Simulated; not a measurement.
# Calculated electrostatic potentials at the O nuclei for SeO₂

Cell: a COD entry whose atoms were relaxed with PBE, the cell held.

Space group P4_2/mbc (No. 135); a = 8.3530, c = 5.0510 Å.

```
site  Wyckoff  site symmetry       x       y       z
  Se       8h            m..  0.1301  0.2112  0.0000
  O9       8g            ..2  0.3684  0.8684  0.2500
 O17       8h            m..  0.4361  0.3261  0.0000
```

One atom of each set is listed.

Computed with an electronic-structure code: DFT, PBE, plane waves and PAW, scalar-relativistic, 420 eV cutoff, Γ-centred 3×3×4 k-points, Fermi–Dirac smearing 0.02 eV.

The potential at a nucleus is that of all electrons and the other nuclei. A higher potential binds the core electrons more strongly, so differences between sites of one element are the initial-state part of core-level shifts.

Task: Rank the O sites by the potential at the nucleus, lowest first, and give each against the lowest.
A. O17: 1 Se at 1.65 Å
B. O9: 2 Se at 1.82 Å, angle 119°

Result: A (0.00 V), B (0.74 V).

The run behind this (24 atoms in its input) took 4.1 min (wall time) on one thread of Arm Neoverse V1. The command was `dft run input.yaml --threads 1 --pin off --max-ram 3072MiB --backend cpu --events-out ev --progress --plain --runs-dir out`. The host was shared with other jobs. The program was a development build.
